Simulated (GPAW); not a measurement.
# CuO (Cccm) in GPAW: reference runs

Reference runs on CuO: the cell as given and a disturbed copy.

Program: GPAW 26.7.0. These are calculated values, not measurements. Logs are shortened: lines on timing, memory, paths and dates and some standing lists are left out, and cuts for length are marked. The log counts tension as positive stress, the text compression.

### Step 1. The structure

The structure is orthorhombic, space group Cccm (No. 66). The conventional cell has a = 3.982 Å, b = 4.307 Å, c = 5.156 Å, α = 90.00°, β = 90.00°, γ = 90.00°. Around Cu (site symmetry 2/m) lie 4 O at 1.95 Å. O (site symmetry 222) has 4 Cu at 1.95 Å as nearest neighbours.

Measurements of this composition are mostly on another form, of space group No. 15.

### Step 2. Single point, PBEsol

Input file run.py:

```python
from ase import Atoms
from ase.dft.bandgap import bandgap
from ase.io import write
from ase.units import Bohr, GPa
from gpaw import GPAW, PW, setup_paths
from gpaw.elf import elf_from_dft_calculation

setup_paths.insert(0, '.')

atoms = Atoms(['Cu', 'Cu', 'O', 'O'],
              cell=[[1.990968, -2.15355, 0.0],
                    [1.990968, 2.15355, 0.0],
                    [0.0, 0.0, 5.155928]],
              scaled_positions=[[0.5, 0.0, 0.0],
                                [0.0, 0.5, 0.5],
                                [0.5, 0.5, 0.25],
                                [0.5, 0.5, 0.75]],
              pbc=True)

calc = GPAW(mode=PW(800),
            xc='PBEsol',
            kpts={'size': (9, 9, 5), 'gamma': True},
            occupations={'name': 'fermi-dirac', 'width': 0.05},
            nbands=33,
            convergence={'density': 1e-05, 'energy': 1e-05},
            maxiter=150,
            txt='gpaw.txt')
atoms.calc = calc
energy = atoms.get_potential_energy()
forces = atoms.get_forces()
stress = atoms.get_stress()
calc.write('gs.gpw')
write('result.traj', atoms)
print(f'Energy: {energy:.6f} eV')
print('Forces (eV/A):')
print(forces.round(4))
print('Stress (GPa):', (stress / GPa).round(3))
print('Fermi level:', round(calc.get_fermi_level(), 4), 'eV')
print(f'Gap: {bandgap(calc)[0]:.4f} eV, direct: {bandgap(calc, direct=True)[0]:.4f} eV')

# fields on the real-space grid
write('density.cube', atoms, data=calc.get_pseudo_density() * Bohr**3)
write('potential.cube', atoms, data=calc.get_electrostatic_potential())
write('elf.cube', atoms, data=elf_from_dft_calculation(calc).data)
```

Potentials or basis: PAW data sets generated in the run's folder for this functional, pw.

On the command line:

```
> gpaw-setup -f PBEsol Cu O
> OMP_NUM_THREADS=1 python run.py
```

gpaw.txt:

```text
__  _  _
 | _ |_)|_||  |
 |__||  | ||/\| - 26.7.0

Input parameters:
  mode=PW(ecut=800.0),
  convergence={'density': 1e-05, 'energy': 1e-05},
  kpts=MonkhorstPack(size=(9, 9, 5), gamma=True),
  maxiter=150,
  nbands=33,
  occupations=Occupations(name='fermi-dirac', width=0.05),
  xc=XC(name='PBEsol')

Diagonalizing LCAO Hamiltonian
Converting LCAO to pw mode

         CO

          O

       Cu

Atoms  # Å, Bohr magnetons
|   | symbol |        x |         y |        z |    initial magnetic moments |
|---|--------|----------|-----------|----------|-----------------------------|
| 0 |     Cu | 0.995484 | -1.076775 | 0.000000 | ( 0.0000,  0.0000,  0.0000) |
| 1 |     Cu | 0.995484 |  1.076775 | 2.577964 | ( 0.0000,  0.0000,  0.0000) |
| 2 |      O | 1.990968 |  0.000000 | 1.288982 | ( 0.0000,  0.0000,  0.0000) |
| 3 |      O | 1.990968 |  0.000000 | 3.866946 | ( 0.0000,  0.0000,  0.0000) |

Unit cell  # Å
| periodic |        x |         y |        z |  lengths |    angles |
|----------|----------|-----------|----------|----------|-----------|
|      yes | 1.990968 | -2.153550 | 0.000000 | 2.932871 | 90.000000 |
|      yes | 1.990968 |  2.153550 | 0.000000 | 2.932871 | 90.000000 |
|      yes | 0.000000 |  0.000000 | 5.155928 | 5.155928 | 94.492917 |

Number of symmetries: 4
Symmetry operations  # r_c * U_cc + t_c -> r_c
|   | kind |            matrix            |
|---|------|------------------------------|
| 0 |  E   |  1, 0, 0,  0, 1, 0,  0, 0, 1 |
| 1 |  σ   |  1, 0, 0,  0, 1, 0,  0, 0,-1 |
| 2 |  C2  | -1, 0, 0,  0,-1, 0,  0, 0, 1 |
| 3 |  i   | -1, 0, 0,  0,-1, 0,  0, 0,-1 |

BZ-sampling:
  Number of BZ points: 405
  Number of IBZ points: 123

  Monkhorst-Pack size: [9, 9, 5]
  Monkhorst-Pack shift: [0, 0, 0]

K-points  # in reciprocal-cell coordinates
|     |                                coordinates |     weight |
|-----|--------------------------------------------|------------|
|   0 | (  0.00000000,   0.00000000,   0.00000000) | 0.00246914 |
|   1 | (  0.00000000,   0.00000000,   0.20000000) | 0.00493827 |
|   2 | (  0.00000000,   0.00000000,   0.40000000) | 0.00493827 |
|   3 | (  0.00000000,   0.11111111,   0.00000000) | 0.00493827 |
|   4 | (  0.00000000,   0.11111111,   0.20000000) | 0.00987654 |
|   5 | (  0.00000000,   0.11111111,   0.40000000) | 0.00987654 |
|   6 | (  0.00000000,   0.22222222,   0.00000000) | 0.00493827 |
|   7 | (  0.00000000,   0.22222222,   0.20000000) | 0.00987654 |
|   8 | (  0.00000000,   0.22222222,   0.40000000) | 0.00987654 |
|   9 | (  0.00000000,   0.33333333,   0.00000000) | 0.00493827 |
| ... |                                            |            |
| 122 | (  0.44444444,   0.44444444,   0.40000000) | 0.00987654 |

Plane wave coefficients: 2289
Cutoff: 800.0 eV

Spin-components: 1 (collinear spins)
Bands:           33
Projectors:      22
Spin-degeneracy: 2
Datatype:        complex128

Parallelization:
  kpt:    1
  domain: 1
  band:   1

Density:
  Valence electrons: 34.0
  Components: 1
  Grid points: [20 20 35]
  Charge: 0.0  # |e|

Potential:
  Grid points: [20 20 35]

species:
  Cu:
    name:    Copper
    Z:       29.0
    valence: 11
    core:    18
    charge:  0.0  # [|e|]
    compensation charges:
      type: gauss
      rc: 0.33  # [Å]
      lmax: 2
    cutoffs:
      filter: 2.06  # [Å]
      core: 2.43  # [Å]
    projectors
    | kind |    occ | energy [eV] | rcut [Å] |
    |------|--------|-------------|----------|
    |   4s |  1.000 |      -4.607 |    1.164 |
    |   4p |  0.000 |      -0.637 |    1.164 |
    |   3d | 10.000 |      -5.060 |    1.058 |
    |    s |        |      22.604 |    1.164 |
    |    p |        |      26.574 |    1.164 |
    |    d |        |      22.151 |    1.058 |

    Using partial waves for Cu as LCAO basis

  O:
    name:    Oxygen
    Z:       8.0
    valence: 6
    core:    2
    charge:  0.0  # [|e|]
    compensation charges:
      type: gauss
      rc: 0.21  # [Å]
      lmax: 2
    cutoffs:
      filter: 1.17  # [Å]
      core: 0.83  # [Å]
    projectors
    | kind |    occ | energy [eV] | rcut [Å] |
    |------|--------|-------------|----------|
    |   2s |  2.000 |     -23.808 |    0.688 |
    |   2p |  4.000 |      -8.972 |    0.598 |
    |    s |        |       3.404 |    0.688 |
    |    p |        |      18.239 |    0.598 |
    |    d |        |       0.000 |    0.619 |

    Using partial waves for O as LCAO basis

Reference energy: -94036.894853  # eV

eigensolver:
  PPCG
  Converge bands: occupied
  niter=2

density mixing:
  MSR1-Mixer
  Pratt-step length: 0.05
  Maximum mixing coefficient: 0.75
  Old densities: 10
  SVD Regularization: 0.005
  Good broyden scale: 1.0
  Trust region scale: 1.0
  Backstep threshold: 4.0
  History deletion threshold: 6.0
  Fourier metric: weight=20.0, sigma=0.015

occupation numbers:
  Fermi-Dirac:
    width: 0.0500  # eV

poisson solver:
  ecut: 6400.0  # eV

xc functional:
  name: PBEsol with 2 nearest neighbor stencil

convergence criteria:
- Maximum integral of absolute [dens]ity change: 1e-05 electrons / valence electron
- Maximum [total energy] change in last 3 cyles: 1e-05 eV / valence electron
- Maximum integral of absolute [eigenst]ate change: 4e-08 eV^2 / valence electron
maximum number of iterations: 150

SCF iterations
|iter     | |      energy | eigst |  dens |
|---------|-|-------------|-------|-------|
|iter:   1| |  -27.769369 | +0.21 |       |
|iter:   2| |  -25.157805 | -1.79 | -0.88 |
|iter:   3| |  -21.732828 | -1.21 | -0.99 |
|iter:   4| |  -21.685022 | -3.49 | -1.60 |
|iter:   5| |  -21.709228 | -3.04 | -1.76 |
|iter:   6| |  -21.649333 | -3.37 | -1.86 |
|iter:   7| |  -21.646812 | -4.40 | -2.43 |
|iter:   8| |  -21.646733 | -6.16 | -2.95 |
|iter:   9| |  -21.646733c| -5.98 | -3.17 |
|iter:  10| |  -21.646733c| -8.31c| -4.41 |
|iter:  11| |  -21.646733c| -8.38c| -4.59 |
|iter:  12| |  -21.646733c| -9.19c| -5.47c|

Converged in 12 steps
Energy contributions relative to reference atoms: (reference = -94036.894853)

Energy contributions:
  Kinetic:         -10.700235
  Coulomb:           2.873387
  Zero:              0.649909
  External:          0.000000
  Xc:              -14.460158
  Entropy:          -0.019268
  Spinorbit:         0.000000
  ----------------------------
  Free energy:     -21.656367
  Extrapolated:    -21.646733

dipole moment: (-8.681597, 0.000000, -11.241188)  # |e|*Ang

Fermi level: 5.461
Eigenvalues  # (at kpt = [0.000, 0.000, 0.000])
| band index |      eig [eV] | occ [0-2] |
|------------|---------------|-----------|
|          0 |       -14.217 |     2.000 |
|        ... |               |           |
|          8 |         2.207 |     2.000 |
|          9 |         2.496 |     2.000 |
|         10 |         2.998 |     2.000 |
|         11 |         3.067 |     2.000 |
|         12 |         3.120 |     2.000 |
|         13 |         3.130 |     2.000 |
[... 8 lines left out ...]
|         22 |        19.879 |     0.000 |
|         23 |        19.991 |     0.000 |
|        ... |               |           |
|         32 |        29.643 |     0.000 |

No gap
No difference between direct/indirect transitions

Forces  # eV/Ang
|       x |       y |        z |
|---------|---------|----------|
| 0.00000 | 0.00000 |  0.00000 |  # Cu   0
| 0.00000 | 0.00000 |  0.00000 |  # Cu   1
| 0.00000 | 0.00000 | -0.00002 |  # O    2
| 0.00000 | 0.00000 |  0.00002 |  # O    3

Stress tensor  # eV/Ang^3
|         x |         y |        z |
|-----------|-----------|----------|
|  0.016748 | -0.000000 | 0.000000 |
| -0.000000 |  0.024327 | 0.000000 |
|  0.000000 |  0.000000 | 0.027471 |

# Writing to gs.gpw (mode='')
```

Wall time 3.1 min (1 thread of Arm Neoverse V1, shared host); peak memory 0.36 GiB.

What came out:

| Quantity | Value |
| --- | --- |
| Free energy | -21.6564 eV |
| Pressure | -3.7 GPa |
| Band gap on the k mesh | none (metal or under the smearing width) |

Levels at points of the mesh, in eV from the Fermi level:
| k point | band 15 | band 16 | band 17 | band 18 | band 19 | band 20 |
| --- | --- | --- | --- | --- | --- | --- |
| (0.00, 0.00, 0.00) | -2.27 | -1.86 | 0.61 | 0.80 | 1.39 | 6.02 |

Caveat: with this Cu data set, volumes or pressures lay over 1.5 % or 2 GPa off other programs in two to four cells of ten; the run has no spin polarisation; semilocal functionals often make such compounds metallic where correlation or magnetic order opens a gap, which also shifts bond lengths. With open d or f shells a metallic result of PBEsol can be an artefact of self-interaction; +U or a hybrid may open a gap.

### Step 3. Single point, PBEsol (atoms moved at random, drawn with an rms of 0.05 Å)

Edit run.py of step 2 so:

```diff
@@ -3,5 +3,4 @@
 from ase.io import write
-from ase.units import Bohr, GPa
+from ase.units import GPa
 from gpaw import GPAW, PW, setup_paths
-from gpaw.elf import elf_from_dft_calculation
 
@@ -13,6 +12,6 @@
                     [0.0, 0.0, 5.155928]],
-              scaled_positions=[[0.5, 0.0, 0.0],
-                                [0.0, 0.5, 0.5],
-                                [0.5, 0.5, 0.25],
-                                [0.5, 0.5, 0.75]],
+              scaled_positions=[[0.501391, -0.00792, -0.003099],
+                                [-0.001827, 0.488699, 0.493582],
+                                [0.494269, 0.507184, 0.252127],
+                                [0.508504, 0.500442, 0.741345]],
               pbc=True)
@@ -39,6 +38 @@
 print(f'Gap: {bandgap(calc)[0]:.4f} eV, direct: {bandgap(calc, direct=True)[0]:.4f} eV')
-
-# fields on the real-space grid
-write('density.cube', atoms, data=calc.get_pseudo_density() * Bohr**3)
-write('potential.cube', atoms, data=calc.get_electrostatic_potential())
-write('elf.cube', atoms, data=elf_from_dft_calculation(calc).data)
```

Potentials or basis: PAW data sets generated in the run's folder for this functional, pw.

On the command line:

```
> gpaw-setup -f PBEsol Cu O
> OMP_NUM_THREADS=1 python run.py
```

gpaw.txt:

```text
__  _  _
 | _ |_)|_||  |
 |__||  | ||/\| - 26.7.0

Input parameters:
  mode=PW(ecut=800.0),
  convergence={'density': 1e-05, 'energy': 1e-05},
  kpts=MonkhorstPack(size=(9, 9, 5), gamma=True),
  maxiter=150,
  nbands=33,
  occupations=Occupations(name='fermi-dirac', width=0.05),
  xc=XC(name='PBEsol')

Diagonalizing LCAO Hamiltonian
Converting LCAO to pw mode

        CuO

          O

       Cu

Atoms  # Å, Bohr magnetons
|   | symbol |        x |         y |         z |    initial magnetic moments |
|---|--------|----------|-----------|-----------|-----------------------------|
| 0 |     Cu | 0.982485 | -1.096827 | -0.015978 | ( 0.0000,  0.0000,  0.0000) |
| 1 |     Cu | 0.969347 |  1.056372 |  2.544873 | ( 0.0000,  0.0000,  0.0000) |
| 2 |      O | 1.993861 |  0.027813 |  1.299949 | ( 0.0000,  0.0000,  0.0000) |
| 3 |      O | 2.008779 | -0.017362 |  3.822321 | ( 0.0000,  0.0000,  0.0000) |

Unit cell  # Å
| periodic |        x |         y |        z |  lengths |    angles |
|----------|----------|-----------|----------|----------|-----------|
|      yes | 1.990968 | -2.153550 | 0.000000 | 2.932871 | 90.000000 |
|      yes | 1.990968 |  2.153550 | 0.000000 | 2.932871 | 90.000000 |
|      yes | 0.000000 |  0.000000 | 5.155928 | 5.155928 | 94.492917 |

Number of symmetries: 1
Symmetry operations  # r_c * U_cc + t_c -> r_c
|   | kind |            matrix            |
|---|------|------------------------------|
| 0 |  E   |  1, 0, 0,  0, 1, 0,  0, 0, 1 |

BZ-sampling:
  Number of BZ points: 405
  Number of IBZ points: 203

  Monkhorst-Pack size: [9, 9, 5]
  Monkhorst-Pack shift: [0, 0, 0]

K-points  # in reciprocal-cell coordinates
|     |                                coordinates |     weight |
|-----|--------------------------------------------|------------|
|   0 | (  0.00000000,   0.00000000,   0.00000000) | 0.00246914 |
|   1 | (  0.00000000,   0.00000000,   0.20000000) | 0.00493827 |
|   2 | (  0.00000000,   0.00000000,   0.40000000) | 0.00493827 |
|   3 | (  0.00000000,   0.11111111,  -0.40000000) | 0.00493827 |
|   4 | (  0.00000000,   0.11111111,  -0.20000000) | 0.00493827 |
|   5 | (  0.00000000,   0.11111111,   0.00000000) | 0.00493827 |
|   6 | (  0.00000000,   0.11111111,   0.20000000) | 0.00493827 |
|   7 | (  0.00000000,   0.11111111,   0.40000000) | 0.00493827 |
|   8 | (  0.00000000,   0.22222222,  -0.40000000) | 0.00493827 |
|   9 | (  0.00000000,   0.22222222,  -0.20000000) | 0.00493827 |
| ... |                                            |            |
| 202 | (  0.44444444,   0.44444444,   0.40000000) | 0.00493827 |

Plane wave coefficients: 2289
Cutoff: 800.0 eV

Spin-components: 1 (collinear spins)
Bands:           33
Projectors:      22
Spin-degeneracy: 2
Datatype:        complex128

Parallelization:
  kpt:    1
  domain: 1
  band:   1

Density:
  Valence electrons: 34.0
  Components: 1
  Grid points: [20 20 35]
  Charge: 0.0  # |e|

Potential:
  Grid points: [20 20 35]

species:
  Cu:
    name:    Copper
    Z:       29.0
    valence: 11
    core:    18
    charge:  0.0  # [|e|]
    compensation charges:
      type: gauss
      rc: 0.33  # [Å]
      lmax: 2
    cutoffs:
      filter: 2.06  # [Å]
      core: 2.43  # [Å]
    projectors
    | kind |    occ | energy [eV] | rcut [Å] |
    |------|--------|-------------|----------|
    |   4s |  1.000 |      -4.607 |    1.164 |
    |   4p |  0.000 |      -0.637 |    1.164 |
    |   3d | 10.000 |      -5.060 |    1.058 |
    |    s |        |      22.604 |    1.164 |
    |    p |        |      26.574 |    1.164 |
    |    d |        |      22.151 |    1.058 |

    Using partial waves for Cu as LCAO basis

  O:
    name:    Oxygen
    Z:       8.0
    valence: 6
    core:    2
    charge:  0.0  # [|e|]
    compensation charges:
      type: gauss
      rc: 0.21  # [Å]
      lmax: 2
    cutoffs:
      filter: 1.17  # [Å]
      core: 0.83  # [Å]
    projectors
    | kind |    occ | energy [eV] | rcut [Å] |
    |------|--------|-------------|----------|
    |   2s |  2.000 |     -23.808 |    0.688 |
    |   2p |  4.000 |      -8.972 |    0.598 |
    |    s |        |       3.404 |    0.688 |
    |    p |        |      18.239 |    0.598 |
    |    d |        |       0.000 |    0.619 |

    Using partial waves for O as LCAO basis

Reference energy: -94036.894853  # eV

eigensolver:
  PPCG
  Converge bands: occupied
  niter=2

density mixing:
  MSR1-Mixer
  Pratt-step length: 0.05
  Maximum mixing coefficient: 0.75
  Old densities: 10
  SVD Regularization: 0.005
  Good broyden scale: 1.0
  Trust region scale: 1.0
  Backstep threshold: 4.0
  History deletion threshold: 6.0
  Fourier metric: weight=20.0, sigma=0.015

occupation numbers:
  Fermi-Dirac:
    width: 0.0500  # eV

poisson solver:
  ecut: 6400.0  # eV

xc functional:
  name: PBEsol with 2 nearest neighbor stencil

convergence criteria:
- Maximum integral of absolute [dens]ity change: 1e-05 electrons / valence electron
- Maximum [total energy] change in last 3 cyles: 1e-05 eV / valence electron
- Maximum integral of absolute [eigenst]ate change: 4e-08 eV^2 / valence electron
maximum number of iterations: 150

SCF iterations
|iter     | |      energy | eigst |  dens |
|---------|-|-------------|-------|-------|
|iter:   1| |  -27.764086 | +0.21 |       |
|iter:   2| |  -25.160473 | -1.78 | -0.88 |
|iter:   3| |  -25.988192 | -0.88 | -0.99 |
|iter:   4| |  -22.890195 | -1.95 | -1.01 |
|iter:   5| |  -21.767717 | -1.91 | -1.21 |
|iter:   6| |  -21.647940 | -2.92 | -1.51 |
|iter:   7| |  -21.681410 | -2.90 | -1.79 |
|iter:   8| |  -21.618928 | -2.97 | -1.82 |
|iter:   9| |  -21.615944 | -4.60 | -2.51 |
|iter:  10| |  -21.615931 | -5.51 | -3.12 |
|iter:  11| |  -21.615883c| -5.90 | -3.31 |
|iter:  12| |  -21.615879c| -7.43c| -3.85 |
|iter:  13| |  -21.615878c| -7.87c| -4.29 |
|iter:  14| |  -21.615878c| -7.45c| -4.96 |
|iter:  15| |  -21.615878c| -8.77c| -5.46c|

Converged in 15 steps
Energy contributions relative to reference atoms: (reference = -94036.894853)

Energy contributions:
  Kinetic:         -10.478566
  Coulomb:           2.711570
  Zero:              0.650109
  External:          0.000000
  Xc:              -14.489089
  Entropy:          -0.019804
  Spinorbit:         0.000000
  ----------------------------
  Free energy:     -21.625781
  Extrapolated:    -21.615878

dipole moment: (8.503641, -0.157930, 11.004588)  # |e|*Ang

Fermi level: 5.459
Eigenvalues  # (at kpt = [0.000, 0.000, 0.000])
| band index |      eig [eV] | occ [0-2] |
|------------|---------------|-----------|
|          0 |       -14.226 |     2.000 |
|        ... |               |           |
|          8 |         2.276 |     2.000 |
|          9 |         2.510 |     2.000 |
|         10 |         2.909 |     2.000 |
|         11 |         3.089 |     2.000 |
|         12 |         3.130 |     2.000 |
|         13 |         3.166 |     2.000 |
[... 8 lines left out ...]
|         22 |        19.857 |     0.000 |
|         23 |        20.014 |     0.000 |
|        ... |               |           |
|         32 |        29.672 |     0.000 |

No gap
No difference between direct/indirect transitions

Forces  # eV/Ang
|        x |        y |        z |
|----------|----------|----------|
|  0.30124 |  0.32411 | -0.09326 |  # Cu   0
|  0.19813 |  0.07343 |  0.26492 |  # Cu   1
| -0.18708 | -0.32771 | -0.53334 |  # O    2
| -0.31224 | -0.06979 |  0.36168 |  # O    3

Stress tensor  # eV/Ang^3
|        x |         y |         z |
|----------|-----------|-----------|
| 0.015867 |  0.006474 |  0.006200 |
| 0.006474 |  0.023084 | -0.002621 |
| 0.006200 | -0.002621 |  0.024670 |

# Writing to gs.gpw (mode='')
```

Wall time 6 min (1 thread of Arm Neoverse V1, shared host); peak memory 0.5 GiB.

Results:

```yaml
Free_energy: -21.6258 eV
Pressure: -3.4 GPa
Largest_force: 0.653 eV/Å
Band_gap_on_the_k_mesh: none (metal or under the smearing width)
```

Forces on the atoms (eV/Å):
```
Cu   0.301  0.324 -0.093
Cu   0.198  0.073  0.265
O   -0.187 -0.328 -0.533
O   -0.312 -0.070  0.362
```

Stress tensor (GPa, compression positive):
```
-2.54 -1.04 -0.99
-1.04 -3.70  0.42
-0.99  0.42 -3.95
```

Caveat: with this Cu data set, volumes or pressures lay over 1.5 % or 2 GPa off other programs in two to four cells of ten; the run has no spin polarisation; semilocal functionals often make such compounds metallic where correlation or magnetic order opens a gap, which also shifts bond lengths.
